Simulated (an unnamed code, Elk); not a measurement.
# Density of states of GdRh

```
Gd Rh
1.0
     3.43500    0.00000    0.00000
     0.00000    3.43500    0.00000
     0.00000    0.00000    3.43500
Gd Rh
1 1
Cartesian
  0.0000 0.0000 0.0000
  1.7175 1.7175 1.7175
```

The cell is COD entry 1523669, as deposited and not checked against the literature; nothing was relaxed.

Where the f shell is localised, expect the real compound to differ from this run without U.

Runs of this kind can end on a higher state of the open shell or of the magnetic order, so this needn't be the ground state of the method.

Spin–orbit coupling is left out, though it moves levels of the heavy atoms by tenths of an eV or more.

Computed with DFT, PBE, all-electron APW+lo, Dirac cores, scalar-relativistic bands (Elk 11.2.3 with local patches).

Sampling and basis: a Γ-centred 10×10×10 k mesh, Fermi–Dirac smearing of 0.0544 eV, R·Kmax = 8 on the mean sphere radius, lmax = 10, spin-polarised from start moments Gd1 up, ending with a cell moment of 6.98 μB; the unnamed code's LAPW agrees with Elk's plain run of this crystal in finding no gap and within 0.2 μB a magnetic atom in the moment (where the two part, Elk's levels and gaps are left out).

Question: Which of the resolved shells contributes most within 0.3 eV of the Fermi level?

Answer: Rh d, with 33 % of all states there; Gd f follows with 22 %.

Question: Where is the centre of the filled Gd f states between -15 eV and the top of the filled states?

Answer: -4.20 eV from the Fermi level.

Question: Tabulate the density of states.

Answer: States per eV and cell, averaged over 0.6 eV, from -6.1 to 5.9 eV, with energies (bin centres) from the Fermi level; empty bins are left out. The partial columns, the largest 5 alone, are parts inside the muffin-tin spheres by angular momentum, or the part between the spheres (interstitial), summed over atoms of an element and both spins.
| E (eV) | spin-up | spin-down | Gd f | Rh d | interstitial | Gd d | Rh p |
| --- | --- | --- | --- | --- | --- | --- | --- |
| -5.9 | 0.01 | 0.00 | 0.00 | 0.00 | 0.01 | 0.00 | 0.00 |
| -5.3 | 0.06 | 0.02 | 0.00 | 0.00 | 0.04 | 0.00 | 0.00 |
| -4.8 | 3.02 | 0.06 | 2.76 | 0.07 | 0.16 | 0.01 | 0.00 |
| -4.2 | 9.40 | 0.15 | 8.88 | 0.16 | 0.33 | 0.03 | 0.01 |
| -3.6 | 1.08 | 0.95 | 0.10 | 0.77 | 0.69 | 0.17 | 0.02 |
| -3.0 | 1.92 | 2.10 | 0.13 | 2.14 | 1.10 | 0.31 | 0.05 |
| -2.4 | 2.41 | 2.46 | 0.10 | 3.26 | 0.95 | 0.36 | 0.05 |
| -1.9 | 2.19 | 2.68 | 0.13 | 3.63 | 0.73 | 0.22 | 0.03 |
| -1.3 | 1.54 | 1.05 | 0.08 | 1.71 | 0.49 | 0.10 | 0.06 |
| -0.7 | 0.56 | 0.55 | 0.05 | 0.46 | 0.31 | 0.10 | 0.06 |
| -0.1 | 0.43 | 0.54 | 0.11 | 0.38 | 0.23 | 0.11 | 0.04 |
| 0.5 | 0.62 | 3.98 | 3.39 | 0.39 | 0.41 | 0.22 | 0.08 |
| 1.0 | 0.93 | 8.43 | 7.72 | 0.53 | 0.53 | 0.37 | 0.10 |
| 1.6 | 1.14 | 1.02 | 0.29 | 0.44 | 0.59 | 0.60 | 0.12 |
| 2.2 | 1.02 | 1.06 | 0.09 | 0.38 | 0.64 | 0.75 | 0.12 |
| 2.8 | 0.94 | 0.96 | 0.04 | 0.28 | 0.59 | 0.78 | 0.11 |
| 3.3 | 0.62 | 0.86 | 0.04 | 0.14 | 0.45 | 0.71 | 0.09 |
| 3.9 | 0.52 | 0.65 | 0.03 | 0.12 | 0.33 | 0.59 | 0.06 |
| 4.5 | 0.49 | 0.62 | 0.03 | 0.13 | 0.29 | 0.57 | 0.06 |
| 5.1 | 1.04 | 0.45 | 0.02 | 0.21 | 0.33 | 0.84 | 0.04 |
| 5.7 | 0.79 | 0.54 | 0.02 | 0.19 | 0.29 | 0.73 | 0.03 |

Wall times with 2 atoms in the input: unnamed code, 1.9 min, on one thread of Arm Neoverse V1. Time covers all that its run computed. The hosts were shared, so the times are rough. The unnamed code was a development build.
